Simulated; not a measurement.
# SCF convergence of Al2Ru against the mixing step

Theory: DFT PBE, scalar-relativistic, plane waves, PAW.

```yaml
crystal:
  lattice:
    - [-1.56042, 1.56042, 4.22181]
    - [1.56042, -1.56042, 4.22181]
    - [1.56042, 1.56042, -4.22181]
  atoms:
    - { symbol: Al, position: [0.65920, 0.65920, 0.00000] }
    - { symbol: Al, position: [0.34080, 0.34080, 0.00000] }
    - { symbol: Ru, position: [0.00000, 0.00000, 0.00000] }
```

| Property | Result |
| --- | --- |
| plane-wave cutoff | 420 eV |
| Γ-centred k-mesh | 18×18×18 |
| occupation rule | Gaussian smearing, 0.1 eV |
| spin treatment | unpolarised |

Each run starts from superposed atomic densities and uses the program's default quasi-Newton mixer with a history of 8 with its automatic preconditioner, at most 120 iterations and the default threshold on the density residual; only the mixing step differs.

| mixing step | iterations | converged | density residual (eV) at iterations 1, 3, 5 |
| --- | --- | --- | --- |
| 0.05 | 8 | yes | 4.1 0.3 0.0011 |
| 0.1 | 8 | yes | 4.1 0.28 0.0011 |
| 0.4 | 9 | yes | 4.1 0.33 0.055 |
| 0.8 | 9 | yes | 4.1 0.42 0.013 |
| 1 | 9 | yes | 4.1 0.39 0.0037 |

Cost: 5 runs of about 1.3 core-minutes in all, on Intel Xeon Processor @ 2.70GHz (shared hosts).